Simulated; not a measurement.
**One geometry of InGaP2, one setting changed: spin–orbit coupling**

Method: DFT r2SCAN, plane waves, PAW. The atoms stay where they are, in a cell that isn't relaxed at these levels; pressure is positive in compression. “Off” is scalar-relativistic.

```
In Ga P
1.0
     2.02737    1.17050    6.63434
    -2.02737    1.17050    6.63434
     0.00000   -2.34101    6.63434
In Ga P
1 1 2
Direct
  0.50025 0.50025 0.50025
  0.00022 0.00022 0.00022
  0.11958 0.11958 0.11958
  0.62996 0.62996 0.62996
```

```json
{
  "plane-wave cutoff": "500 eV",
  "Γ-centred k-mesh": "12×12×12",
  "occupation rule": "Gaussian smearing, 0.02 eV"
}
```

```json
{"spin–orbit coupling": "off", "gap on mesh (eV)": "0.95", "P (GPa)": "-1.9", "largest force (eV/Å)": "0.049"}
```

Problem. What do the runs give for on?

Solution. They give:

```csv
spin–orbit coupling,gap on mesh (eV),P (GPa),largest force (eV/Å)
on,0.92,-2.0,0.053
```

Timing: of two timed runs behind this (inputs of 4 atoms), the shorter needed 91 s of wall time and the longer 15 min, on one thread of Intel Xeon at 2.5 GHz (Skylake/Cascade Lake) or virtual AMD Turin (Zen 5). The hosts were shared, so the times are rough. The program was a development build.
